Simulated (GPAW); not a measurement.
# Ge (I4_1/amd) in GPAW: notebook

Runs on Ge. Level: PBEsol. Tasks: relaxation of cell and atoms.

All numbers are computed with GPAW 26.7.0; they aren't measurements. Logs are shortened: lines on timing, memory, paths and dates and some standing lists are left out, and cuts for length are marked. The log counts tension as positive stress, the text compression.

## (1) Starting point

Symmetry: I4_1/amd, No. 141, tetragonal system. The conventional cell has a = 5.149 Å, b = 5.149 Å, c = 2.795 Å, α = 90.00°, β = 90.00°, γ = 90.00°. Ge (site symmetry -4m2) is surrounded by 6 Ge at 2.67 to 2.79 Å.

This isn't the form of Ge at room conditions, which is diamond.

## (2) Relaxation of cell and atoms, PBEsol, target pressure 20 GPa, at which the enthalpy is minimised

run.py

```python
from ase import Atoms
from ase.filters import FrechetCellFilter
from ase.io import write
from ase.optimize import BFGS
from ase.units import GPa
from gpaw import GPAW, PW, setup_paths

setup_paths.insert(0, '.')

atoms = Atoms(['Ge', 'Ge'],
              cell=[[-2.574489719, 2.574489719, 1.3974126432],
                    [2.574489719, -2.574489719, 1.3974126432],
                    [2.574489719, 2.574489719, -1.3974126432]],
              scaled_positions=[[0.5, 0.5, 0.0],
                                [0.25, 0.75, 0.5]],
              pbc=True)

calc = GPAW(mode=PW(600),
            xc='PBEsol',
            kpts={'size': (9, 9, 9), 'gamma': True},
            occupations={'name': 'fermi-dirac', 'width': 0.05},
            nbands=11,
            convergence={'density': 1e-05, 'forces': 0.0001},
            maxiter=150,
            txt='gpaw.txt')
atoms.calc = calc
opt = BFGS(FrechetCellFilter(atoms, scalar_pressure=20 * GPa), trajectory='relax.traj', logfile='-')
done = opt.run(fmax=0.02, steps=60)
calc.write('gs.gpw')
write('result.traj', atoms)
print('Converged:', done)
print('Cell:', atoms.cell.cellpar().round(4))
print('Volume:', round(atoms.get_volume(), 4))
print(atoms.get_scaled_positions().round(5))
```

Potentials or basis: PAW data sets generated in the run's folder for this functional, pw.

Command:

```
gpaw-setup -f PBEsol Ge
OMP_NUM_THREADS=1 python run.py
```

gpaw.txt:

```text
__  _  _
 | _ |_)|_||  |
 |__||  | ||/\| - 26.7.0

Input parameters:
  mode=PW(ecut=600.0),
  convergence={'density': 1e-05, 'forces': 0.0001},
  kpts=MonkhorstPack(size=(9, 9, 9), gamma=True),
  maxiter=150,
  nbands=11,
  occupations=Occupations(name='fermi-dirac', width=0.05),
  xc=XC(name='PBEsol')

Diagonalizing LCAO Hamiltonian
Converting LCAO to pw mode

       Ge    Ge

Atoms  # Å, Bohr magnetons
|   | symbol |        x |        y |        z |    initial magnetic moments |
|---|--------|----------|----------|----------|-----------------------------|
| 0 |     Ge | 0.000000 | 0.000000 | 1.397413 | ( 0.0000,  0.0000,  0.0000) |
| 1 |     Ge | 2.574490 | 0.000000 | 0.698706 | ( 0.0000,  0.0000,  0.0000) |

Unit cell  # Å
| periodic |         x |         y |         z |  lengths |     angles |
|----------|-----------|-----------|-----------|----------|------------|
|      yes | -2.574490 |  2.574490 |  1.397413 | 3.899841 |  97.376984 |
|      yes |  2.574490 | -2.574490 |  1.397413 | 3.899841 |  97.376984 |
|      yes |  2.574490 |  2.574490 | -1.397413 | 3.899841 | 138.005201 |
[... 122 lines left out ...]
SCF iterations
|iter     | |      energy | eigst |  dens |force |
|---------|-|-------------|-------|-------|------|
|iter:   1| |   -9.545528 | -0.73 |       |      |
|iter:   2| |   -9.544699 | -3.09 | -1.17 |      |
|iter:   3| |   -9.531730 | -3.45 | -1.20 |      |
|iter:   4| |   -9.530890 | -4.23 | -1.73 |      |
|iter:   5| |   -9.530861c| -5.50 | -2.72 |      |
|iter:   6| |   -9.530861c| -7.14 | -3.82 |      |
|iter:   7| |   -9.530861c| -7.95c| -4.52 |      |
|iter:   8| |   -9.530861c| -9.18c| -5.26c|      |
|iter:   9| |   -9.530861c|-10.05c| -6.01c| -infc|

Converged in 9 steps
Energy contributions relative to reference atoms: (reference = -114111.519876)

Energy contributions:
  Kinetic:          17.308605
  Coulomb:         -15.174018
  Zero:             -0.007996
  External:          0.000000
  Xc:              -11.654148
  Entropy:          -0.006607
  Spinorbit:         0.000000
  ----------------------------
  Free energy:      -9.534165
  Extrapolated:     -9.530861
[... 19 lines left out ...]
No gap
No difference between direct/indirect transitions

Stress tensor  # eV/Ang^3
|        x |         y |         z |
|----------|-----------|-----------|
| 0.005882 |  0.000000 |  0.000000 |
| 0.000000 |  0.005882 | -0.000000 |
| 0.000000 | -0.000000 |  0.003705 |

Forces  # eV/Ang
|       x |       y |       z |
|---------|---------|---------|
| 0.00000 | 0.00000 | 0.00000 |  # Ge   0
| 0.00000 | 0.00000 | 0.00000 |  # Ge   1

Interpolating wave functions to new cell

       Ge    Ge
[... 184 lines left out ...]
Stress tensor  # eV/Ang^3
|         x |         y |         z |
|-----------|-----------|-----------|
| -0.023241 |  0.000000 | -0.000000 |
|  0.000000 | -0.023241 |  0.000000 |
| -0.000000 |  0.000000 | -0.021804 |

Forces  # eV/Ang
|        x |        y |        z |
|----------|----------|----------|
| -0.00000 | -0.00000 | -0.00000 |  # Ge   0
|  0.00000 |  0.00000 |  0.00000 |  # Ge   1

Interpolating wave functions to new cell

       Ge    Ge

Atoms  # Å, Bohr magnetons
|   | symbol |        x |         y |        z |    initial magnetic moments |
|---|--------|----------|-----------|----------|-----------------------------|
| 0 |     Ge | 0.000000 | -0.000000 | 1.305630 | ( 0.0000,  0.0000,  0.0000) |
| 1 |     Ge | 2.406409 |  0.000000 | 0.652815 | ( 0.0000,  0.0000,  0.0000) |

Unit cell  # Å
| periodic |         x |         y |         z |  lengths |     angles |
|----------|-----------|-----------|-----------|----------|------------|
|      yes | -2.406409 |  2.406409 |  1.305630 | 3.645035 |  97.371540 |
|      yes |  2.406409 | -2.406409 |  1.305630 | 3.645035 |  97.371540 |
|      yes |  2.406409 |  2.406409 | -1.305630 | 3.645035 | 138.021340 |
[... 172 lines left out ...]
Stress tensor  # eV/Ang^3
|         x |         y |         z |
|-----------|-----------|-----------|
| -0.147450 | -0.000000 |  0.000000 |
| -0.000000 | -0.147450 | -0.000000 |
|  0.000000 | -0.000000 | -0.156825 |

Forces  # eV/Ang
|       x |        y |        z |
|---------|----------|----------|
| 0.00000 |  0.00000 |  0.00000 |  # Ge   0
| 0.00000 | -0.00000 | -0.00000 |  # Ge   1

Interpolating wave functions to new cell

       Ge    Ge
[... 184 lines left out ...]
Stress tensor  # eV/Ang^3
|         x |         y |         z |
|-----------|-----------|-----------|
| -0.120121 | -0.000000 | -0.000000 |
| -0.000000 | -0.120121 |  0.000000 |
| -0.000000 |  0.000000 | -0.124198 |

Forces  # eV/Ang
|        x |        y |        z |
|----------|----------|----------|
|  0.00000 | -0.00000 |  0.00000 |  # Ge   0
| -0.00000 |  0.00000 | -0.00000 |  # Ge   1

Interpolating wave functions to new cell

       Ge    Ge

Atoms  # Å, Bohr magnetons
|   | symbol |        x |         y |        z |    initial magnetic moments |
|---|--------|----------|-----------|----------|-----------------------------|
| 0 |     Ge | 0.000000 | -0.000000 | 1.317210 | ( 0.0000,  0.0000,  0.0000) |
| 1 |     Ge | 2.424505 |  0.000000 | 0.658605 | ( 0.0000,  0.0000,  0.0000) |

Unit cell  # Å
| periodic |         x |         y |         z |  lengths |     angles |
|----------|-----------|-----------|-----------|----------|------------|
|      yes | -2.424505 |  2.424505 |  1.317210 | 3.673077 |  97.388854 |
|      yes |  2.424505 | -2.424505 |  1.317210 | 3.673077 |  97.388854 |
|      yes |  2.424505 |  2.424505 | -1.317210 | 3.673077 | 137.970022 |
[... 169 lines left out ...]
Stress tensor  # eV/Ang^3
|         x |         y |         z |
|-----------|-----------|-----------|
| -0.123113 | -0.000000 |  0.000000 |
| -0.000000 | -0.123113 | -0.000000 |
|  0.000000 | -0.000000 | -0.127697 |

Forces  # eV/Ang
|       x |        y |        z |
|---------|----------|----------|
| 0.00000 |  0.00000 |  0.00000 |  # Ge   0
| 0.00000 | -0.00000 | -0.00000 |  # Ge   1

Interpolating wave functions to new cell

       Ge    Ge
[... 135 lines left out ...]
SCF iterations
|iter     | |      energy | eigst |  dens |force |
|---------|-|-------------|-------|-------|------|
|iter:   1| |   -9.224795 | -4.72 |       |      |
|iter:   2| |   -9.224792 | -7.70c| -2.96 |      |
|iter:   3| |   -9.224776c| -6.43 | -2.99 |      |
|iter:   4| |   -9.224776c| -7.30 | -3.70 |      |
|iter:   5| |   -9.224776c| -7.80c| -4.48 |      |
|iter:   6| |   -9.224776c| -8.42c| -5.48c|      |
|iter:   7| |   -9.224776c| -9.13c| -6.01c|-16.65c|
[... 37 lines left out ...]
Stress tensor  # eV/Ang^3
|         x |         y |         z |
|-----------|-----------|-----------|
| -0.123746 | -0.000000 |  0.000000 |
| -0.000000 | -0.123746 | -0.000000 |
|  0.000000 | -0.000000 | -0.128234 |

Forces  # eV/Ang
|       x |       y |       z |
|---------|---------|---------|
| 0.00000 | 0.00000 | 0.00000 |  # Ge   0
| 0.00000 | 0.00000 | 0.00000 |  # Ge   1

Interpolating wave functions to new cell

       Ge    Ge
[... 183 lines left out ...]
Stress tensor  # eV/Ang^3
|         x |         y |         z |
|-----------|-----------|-----------|
| -0.126813 |  0.000000 |  0.000000 |
|  0.000000 | -0.126813 | -0.000000 |
|  0.000000 | -0.000000 | -0.128325 |

Forces  # eV/Ang
|       x |        y |        z |
|---------|----------|----------|
| 0.00000 |  0.00000 | -0.00000 |  # Ge   0
| 0.00000 | -0.00000 |  0.00000 |  # Ge   1

Interpolating wave functions to new cell

       Ge    Ge
[... 135 lines left out ...]
SCF iterations
|iter     | |      energy | eigst |  dens |force |
|---------|-|-------------|-------|-------|------|
|iter:   1| |   -9.219854 | -4.62 |       |      |
|iter:   2| |   -9.219851 | -7.50c| -2.95 |      |
|iter:   3| |   -9.219825c| -6.36 | -2.98 |      |
|iter:   4| |   -9.219824c| -7.13 | -3.70 |      |
|iter:   5| |   -9.219824c| -7.79c| -4.35 |      |
|iter:   6| |   -9.219824c| -8.38c| -5.49c|      |
|iter:   7| |   -9.219824c| -9.11c| -5.96c|-16.89c|
[... 37 lines left out ...]
Stress tensor  # eV/Ang^3
|         x |         y |         z |
|-----------|-----------|-----------|
| -0.125952 |  0.000000 | -0.000000 |
|  0.000000 | -0.125952 | -0.000000 |
| -0.000000 | -0.000000 | -0.126975 |

Forces  # eV/Ang
|       x |        y |       z |
|---------|----------|---------|
| 0.00000 |  0.00000 | 0.00000 |  # Ge   0
| 0.00000 | -0.00000 | 0.00000 |  # Ge   1

Interpolating wave functions to new cell

       Ge    Ge
[... 182 lines left out ...]
Stress tensor  # eV/Ang^3
|         x |         y |         z |
|-----------|-----------|-----------|
| -0.124820 |  0.000000 |  0.000000 |
|  0.000000 | -0.124820 | -0.000000 |
|  0.000000 | -0.000000 | -0.124925 |

Forces  # eV/Ang
|       x |        y |        z |
|---------|----------|----------|
| 0.00000 | -0.00000 |  0.00000 |  # Ge   0
| 0.00000 |  0.00000 | -0.00000 |  # Ge   1

# Writing to gs.gpw (mode='')
```

Run time: 2 min. Hardware: 1 thread of Arm Neoverse V2, shared host; peak memory 0.24 GiB.

Results:

- Free energy: -9.2281 eV
- Relaxed volume: 15.48 Å³/atom
- Relaxed cell: a = 3.667 Å, b = 3.667 Å, c = 3.667 Å, α = 97.49°, β = 97.49°, γ = 137.68°
- Space group after relaxing (to 0.05 Å): I4_1/amd (No. 141)
- Energy change on relaxing (the enthalpy is what falls): +152.9 meV/atom
- Ionic steps: 9
- Pressure after relaxing: 20.0 GPa
- Band gap on the k mesh: none (metal or under the smearing width)

The path:
| step | energy change (eV) | largest force (eV/Å) | pressure (GPa) | volume (Å³) |
| --- | --- | --- | --- | --- |
| 1 | 0.0000 | 0.0000 | -0.83 | 37.05 |
| 2 | 0.0156 | 0.0000 | 3.65 | 35.19 |
| 3 | 0.4040 | 0.0000 | 24.12 | 30.24 |
| 4 | 0.2917 | 0.0000 | 19.46 | 31.07 |
| 5 | 0.3036 | 0.0000 | 19.97 | 30.97 |
| 6 | 0.3061 | 0.0000 | 20.07 | 30.95 |
| 7 | 0.3148 | 0.0000 | 20.40 | 30.88 |
| 8 | 0.3110 | 0.0000 | 20.23 | 30.91 |
| 9 | 0.3058 | 0.0000 | 20.00 | 30.95 |

Final structure:
```
Ge
1.0
    -2.41782    2.41782    1.32359
     2.41782   -2.41782    1.32359
     2.41782    2.41782   -1.32359
Ge
2
Direct
  0.50000 0.50000 0.00000
  0.25000 0.75000 0.50000
```

Levels at points of the mesh, in eV from the Fermi level:
```csv
k point,band 2,band 3,band 4,band 5,band 6,band 7
"(0.00, 0.00, 0.00)",-3.37,-2.92,-2.92,2.76,8.95,8.95
```

Caveat: the real-space grid changes only in steps as the cell moves; the volume moved by over 15 % at a fixed basis, so the end points are rough.

## (3) Relaxation of cell and atoms, PBEsol, target pressure 30 GPa, at which the enthalpy is minimised

Changes to run.py since step 2:

```diff
@@ -26,3 +26,3 @@
 atoms.calc = calc
-opt = BFGS(FrechetCellFilter(atoms, scalar_pressure=20 * GPa), trajectory='relax.traj', logfile='-')
+opt = BFGS(FrechetCellFilter(atoms, scalar_pressure=30 * GPa), trajectory='relax.traj', logfile='-')
 done = opt.run(fmax=0.02, steps=60)
```

Potentials or basis: PAW data sets generated in the run's folder for this functional, pw.

Command:

```
gpaw-setup -f PBEsol Ge
OMP_NUM_THREADS=1 python run.py
```

gpaw.txt:

```text
__  _  _
 | _ |_)|_||  |
 |__||  | ||/\| - 26.7.0

Input parameters:
  mode=PW(ecut=600.0),
  convergence={'density': 1e-05, 'forces': 0.0001},
  kpts=MonkhorstPack(size=(9, 9, 9), gamma=True),
  maxiter=150,
  nbands=11,
  occupations=Occupations(name='fermi-dirac', width=0.05),
  xc=XC(name='PBEsol')

Diagonalizing LCAO Hamiltonian
Converting LCAO to pw mode

       Ge    Ge

Atoms  # Å, Bohr magnetons
|   | symbol |        x |        y |        z |    initial magnetic moments |
|---|--------|----------|----------|----------|-----------------------------|
| 0 |     Ge | 0.000000 | 0.000000 | 1.397413 | ( 0.0000,  0.0000,  0.0000) |
| 1 |     Ge | 2.574490 | 0.000000 | 0.698706 | ( 0.0000,  0.0000,  0.0000) |
[... 129 lines left out ...]
SCF iterations
|iter     | |      energy | eigst |  dens |force |
|---------|-|-------------|-------|-------|------|
|iter:   1| |   -9.545528 | -0.73 |       |      |
|iter:   2| |   -9.544699 | -3.09 | -1.17 |      |
|iter:   3| |   -9.531730 | -3.45 | -1.20 |      |
|iter:   4| |   -9.530890 | -4.23 | -1.73 |      |
|iter:   5| |   -9.530861c| -5.50 | -2.72 |      |
|iter:   6| |   -9.530861c| -7.14 | -3.82 |      |
|iter:   7| |   -9.530861c| -7.95c| -4.52 |      |
|iter:   8| |   -9.530861c| -9.18c| -5.26c|      |
|iter:   9| |   -9.530861c|-10.05c| -6.01c| -infc|

Converged in 9 steps
Energy contributions relative to reference atoms: (reference = -114111.519876)

Energy contributions:
  Kinetic:          17.308605
  Coulomb:         -15.174018
  Zero:             -0.007996
  External:          0.000000
  Xc:              -11.654148
  Entropy:          -0.006607
  Spinorbit:         0.000000
  ----------------------------
  Free energy:      -9.534165
  Extrapolated:     -9.530861
[... 19 lines left out ...]
No gap
No difference between direct/indirect transitions

Stress tensor  # eV/Ang^3
|        x |         y |         z |
|----------|-----------|-----------|
| 0.005882 |  0.000000 |  0.000000 |
| 0.000000 |  0.005882 | -0.000000 |
| 0.000000 | -0.000000 |  0.003705 |

Forces  # eV/Ang
|       x |       y |       z |
[... 613 lines left out ...]
| 1 |     Ge |  2.380918 | 0.000000 | 0.647295 | ( 0.0000,  0.0000,  0.0000) |

Unit cell  # Å
| periodic |         x |         y |         z |  lengths |     angles |
|----------|-----------|-----------|-----------|----------|------------|
|      yes | -2.380918 |  2.380918 |  1.294589 | 3.607424 |  97.399462 |
|      yes |  2.380918 | -2.380918 |  1.294589 | 3.607424 |  97.399462 |
|      yes |  2.380918 |  2.380918 | -1.294589 | 3.607424 | 137.938609 |
[... 170 lines left out ...]
Stress tensor  # eV/Ang^3
|         x |         y |         z |
|-----------|-----------|-----------|
| -0.183291 | -0.000000 |  0.000000 |
| -0.000000 | -0.183291 | -0.000000 |
|  0.000000 | -0.000000 | -0.193489 |

Forces  # eV/Ang
|       x |        y |        z |
|---------|----------|----------|
| 0.00000 | -0.00000 | -0.00000 |  # Ge   0
| 0.00000 |  0.00000 | -0.00000 |  # Ge   1

Interpolating wave functions to new cell

       Ge    Ge

Atoms  # Å, Bohr magnetons
|   | symbol |         x |        y |        z |    initial magnetic moments |
|---|--------|-----------|----------|----------|-----------------------------|
| 0 |     Ge | -0.000000 | 0.000000 | 1.295334 | ( 0.0000,  0.0000,  0.0000) |
| 1 |     Ge |  2.378764 | 0.000000 | 0.647667 | ( 0.0000,  0.0000,  0.0000) |

Unit cell  # Å
| periodic |         x |         y |         z |  lengths |     angles |
|----------|-----------|-----------|-----------|----------|------------|
|      yes | -2.378764 |  2.378764 |  1.295334 | 3.604848 |  97.418673 |
|      yes |  2.378764 | -2.378764 |  1.295334 | 3.604848 |  97.418673 |
|      yes |  2.378764 |  2.378764 | -1.295334 | 3.604848 | 137.881765 |
[... 169 lines left out ...]
Stress tensor  # eV/Ang^3
|         x |         y |         z |
|-----------|-----------|-----------|
| -0.185651 | -0.000000 | -0.000000 |
| -0.000000 | -0.185651 |  0.000000 |
| -0.000000 |  0.000000 | -0.193543 |

Forces  # eV/Ang
|       x |        y |        z |
|---------|----------|----------|
| 0.00000 | -0.00000 |  0.00000 |  # Ge   0
| 0.00000 |  0.00000 | -0.00000 |  # Ge   1

Interpolating wave functions to new cell

       Ge    Ge

Atoms  # Å, Bohr magnetons
|   | symbol |        x |         y |        z |    initial magnetic moments |
|---|--------|----------|-----------|----------|-----------------------------|
| 0 |     Ge | 0.000000 | -0.000000 | 1.298229 | ( 0.0000,  0.0000,  0.0000) |
| 1 |     Ge | 2.375440 |  0.000000 | 0.649115 | ( 0.0000,  0.0000,  0.0000) |

Unit cell  # Å
| periodic |         x |         y |         z |  lengths |     angles |
|----------|-----------|-----------|-----------|----------|------------|
|      yes | -2.375440 |  2.375440 |  1.298229 | 3.601504 |  97.465987 |
|      yes |  2.375440 | -2.375440 |  1.298229 | 3.601504 |  97.465987 |
|      yes |  2.375440 |  2.375440 | -1.298229 | 3.601504 | 137.742047 |
[... 170 lines left out ...]
Stress tensor  # eV/Ang^3
|         x |         y |         z |
|-----------|-----------|-----------|
| -0.188327 | -0.000000 | -0.000000 |
| -0.000000 | -0.188327 |  0.000000 |
| -0.000000 |  0.000000 | -0.190552 |

Forces  # eV/Ang
|        x |        y |        z |
|----------|----------|----------|
| -0.00000 | -0.00000 | -0.00000 |  # Ge   0
|  0.00000 |  0.00000 | -0.00000 |  # Ge   1

Interpolating wave functions to new cell

       Ge    Ge
[... 182 lines left out ...]
Stress tensor  # eV/Ang^3
|         x |         y |         z |
|-----------|-----------|-----------|
| -0.187858 | -0.000000 |  0.000000 |
| -0.000000 | -0.187858 | -0.000000 |
|  0.000000 | -0.000000 | -0.188253 |

Forces  # eV/Ang
|        x |        y |       z |
|----------|----------|---------|
|  0.00000 | -0.00000 | 0.00000 |  # Ge   0
| -0.00000 |  0.00000 | 0.00000 |  # Ge   1

# Writing to gs.gpw (mode='')
```

stdout:

```text
Step          Energy          fmax
BFGS:    0       -2.597067        3.577515
BFGS:    1       -3.065029        2.578705
BFGS:    2       -3.457876        0.861697
BFGS:    3       -3.483367        0.174257
BFGS:    4       -3.484285        0.091646
BFGS:    5       -3.484529        0.092326
BFGS:    6       -3.484855        0.048454
BFGS:    7       -3.484928        0.014783
Converged: True
Cell: [  3.6016   3.6016   3.6016  97.4834  97.4834 137.6908]
Volume: 29.3272
[[0.5  0.5  0.  ]
 [0.25 0.75 0.5 ]]
```

Wall time 1.8 min (1 thread of Arm Neoverse V2, shared host); peak memory 0.22 GiB.

What came out:

```
Free energy                                            : -8.9763 eV
Relaxed volume                                         : 14.66 Å³/atom
Relaxed cell                                           : a = 3.602 Å, b = 3.602 Å, c = 3.602 Å, α = 97.48°, β = 97.48°, γ = 137.69°
Space group after relaxing (to 0.05 Å)                 : I4_1/amd (No. 141)
Energy change on relaxing (the enthalpy is what falls) : +278.5 meV/atom
Ionic steps                                            : 8
Pressure after relaxing                                : 30.1 GPa
Band gap on the k mesh                                 : none (metal or under the smearing width)
```

Step by step:
```tsv
step	energy change (eV)	largest force (eV/Å)	pressure (GPa)	volume (Å³)
1	0.0000	0.0000	-0.83	37.05
2	0.0421	0.0000	6.17	34.32
3	0.7750	0.0000	38.12	28.30
4	0.5213	0.0000	28.72	29.53
5	0.5525	0.0000	29.91	29.35
6	0.5590	0.0000	30.17	29.32
7	0.5617	0.0000	30.29	29.30
8	0.5570	0.0000	30.12	29.33
```

Final structure:
```xyz
2
Lattice="-2.3751 2.3751 1.2998 2.3751 -2.3751 1.2998 2.3751 2.3751 -1.2998" Properties=species:S:1:pos:R:3 pbc="T T T"
Ge    0.0000    0.0000    1.2998
Ge    2.3751    0.0000    0.6499
```

Levels at points of the mesh, in eV from the Fermi level:
```tsv
k point	band 1	band 2	band 3	band 4	band 5	band 6	band 7
(0.00, 0.00, 0.00)	-15.65	-3.17	-3.12	-3.12	2.60	9.36	9.36
```

Caveat: the real-space grid changes only in steps as the cell moves; the volume moved by over 15 % at a fixed basis, so the end points are rough.
